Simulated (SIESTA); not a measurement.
Crystal: CuO (Tenorite).

```
Cu O
1.0
     2.34185   -1.71130    0.00000
     2.34185    1.71130    0.00000
    -0.85003    0.00000    5.05787
Cu O
2 2
Direct
  0.50000 0.00000 0.50000
  0.00000 0.50000 0.00000
  0.41840 0.58160 0.75000
  0.58160 0.41840 0.25000
```

```yaml
Program: SIESTA 5.4.2
Task: single point
Functional: PBE
Potentials_or_basis: PseudoDojo 0.4 standard (PBE files)
Basis: DZP (energy shift 0.003 Ry; two zetas on semicore shells)
Grid_cutoff: 800 Ry
Energy_shift: 0.003 Ry
k_mesh: 10 × 10 × 5
Occupations: fermi-dirac, width 0.05 eV
Spin: no spin polarisation
```

On this cell: pressure 7.0 GPa; largest force 0.096 eV/Å; band gap on the k mesh none (metal or under the smearing width).

The same run follows on a disturbed copy (atoms moved at random, drawn with an rms of 0.05 Å):

```
Cu O
1.0
     2.34185   -1.71130    0.00000
     2.34185    1.71130    0.00000
    -0.85003    0.00000    5.05787
Cu O
2 2
Direct
  0.50631 0.99109 0.50005
  0.99695 0.51187 0.00777
  0.41258 0.58217 0.75430
  0.57936 0.40935 0.25162
```

What does the disturbed cell give?

The energy (extrapolated to zero smearing) moves by +3.9 meV/atom; pressure 6.7 GPa; largest force 0.444 eV/Å; band gap on the k mesh none (metal or under the smearing width).

Forces in eV/Å, atoms in the order of the input:
```
Cu  -0.039  0.137  0.421
Cu  -0.192  0.049 -0.344
O    0.089 -0.236 -0.122
O    0.141  0.050  0.045
```

Stress tensor (GPa, compression positive):
```
 7.64 -0.23 -2.49
-0.23  5.88 -0.52
-2.49 -0.52  6.63
```

Caveats: short orbitals over semicore shells can move pressures by several GPa; the basis of atomic orbitals isn't converged, which shifts pressures, moduli and gaps; the run has no spin polarisation; semilocal functionals often make such compounds metallic where correlation or magnetic order opens a gap, which also shifts bond lengths.

Run times: of two timed runs behind this (PBE single point; inputs of 4 atoms), the shorter needed 60 s of wall time and the longer 68 s, on one thread of Arm Neoverse V1. Launch command: `siesta < CuO.fdf > CuO.out 2>&1`. The hosts were shared, so the times are rough.
